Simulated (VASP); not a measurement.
Wanted: the native input for a VASP 6.6.1 run.

* Task: band structure
* Functional: PBE
* Potentials or basis: VASP PAW PBE potentials, release 54 (Zr_sv, O)
* Cutoff: 900 eV
* k mesh: 5 × 5 × 6
* Occupations: fermi-dirac, width 0.05 eV
* Spin: no spin polarisation
* Further INCAR settings: ALGO = Normal; EDIFF = 1e-07

The system is ZrO2.

```
Zr O
1.0
     4.86771    0.00000    0.00000
     0.00000    4.86771    0.00000
     0.00000    0.00000    3.25880
Zr O
2 4
Cartesian
  2.4339 2.4339 1.6294
  0.0000 0.0000 0.0000
  1.4876 3.3801 0.0000
  3.9214 3.9214 1.6294
  0.9463 0.9463 1.6294
  3.3801 1.4876 0.0000
```

Measurements of this composition are mostly on another form, of space group No. 14.

One way to write it, as run:

POSCAR

```
ZrO2
1.0
    4.8677074977      0.0000000000      0.0000000000
    0.0000000000      4.8677074977      0.0000000000
    0.0000000000      0.0000000000      3.2587998175
Zr O
2 4
Direct
    0.5000000000      0.5000000000      0.5000000000
    0.0000000000      0.0000000000      0.0000000000
    0.3055973300      0.6944026700      0.0000000000
    0.8055973300      0.8055973300      0.5000000000
    0.1944026700      0.1944026700      0.5000000000
    0.6944026700      0.3055973300      0.0000000000
```

INCAR.step1

```
PREC = Accurate
ENCUT = 900
EDIFF = 1E-7
ISMEAR = -1
SIGMA = 0.05
LREAL = False
LASPH = True
NELM = 100
ALGO = Normal
ISIF = 2
LWAVE = False
LCHARG = True
LMAXMIX = 4
GGA = PE
```

KPOINTS.step1

```
Automatic mesh
0
Gamma
  5 5 6
```

INCAR.step2

```
PREC = Accurate
ENCUT = 900
EDIFF = 1E-7
ISMEAR = 0
SIGMA = 0.05
LREAL = False
LASPH = True
NELM = 100
ALGO = Normal
ISIF = 2
LWAVE = False
LCHARG = False
LMAXMIX = 4
GGA = PE
ICHARG = 11
```

KPOINTS.step2

```
path GXMGZRAZ,XR,MA
20
line-mode
reciprocal
 0.0000000000  0.0000000000  0.0000000000  G
 0.0000000000  0.5000000000  0.0000000000  X

 0.0000000000  0.5000000000  0.0000000000  X
 0.5000000000  0.5000000000  0.0000000000  M

 0.5000000000  0.5000000000  0.0000000000  M
 0.0000000000  0.0000000000  0.0000000000  G

 0.0000000000  0.0000000000  0.0000000000  G
 0.0000000000  0.0000000000  0.5000000000  Z

 0.0000000000  0.0000000000  0.5000000000  Z
 0.0000000000  0.5000000000  0.5000000000  R

 0.0000000000  0.5000000000  0.5000000000  R
 0.5000000000  0.5000000000  0.5000000000  A

 0.5000000000  0.5000000000  0.5000000000  A
 0.0000000000  0.0000000000  0.5000000000  Z

 0.0000000000  0.5000000000  0.0000000000  X
 0.0000000000  0.5000000000  0.5000000000  R

 0.5000000000  0.5000000000  0.0000000000  M
 0.5000000000  0.5000000000  0.5000000000  A
```

Potentials or basis: VASP PAW PBE potentials, release 54 (Zr_sv, O).

The run is started by

```sh
$ cat potpaw_PBE.54/Zr_sv/POTCAR potpaw_PBE.54/O/POTCAR > POTCAR
$ cp INCAR.step1 INCAR
$ cp KPOINTS.step1 KPOINTS
$ mpirun -np 1 vasp_std > vasp.out
$ cp INCAR.step2 INCAR
$ cp KPOINTS.step2 KPOINTS
$ mpirun -np 1 vasp_std > vasp.out
```

It gave:

```yaml
Band_gap_on_the_k_mesh: 3.62 eV, direct
Band_gap_along_the_path: 3.61 eV, direct
```

Caveat: the log is that of the step along the path at fixed density, whose energy, stress, charges and moments have no meaning.

Run time: 9.1 min on 1 thread of Intel(R) Xeon(R) Platinum 8488C (Sapphire Rapids), with other jobs on the host, peak memory 0.77 GiB.
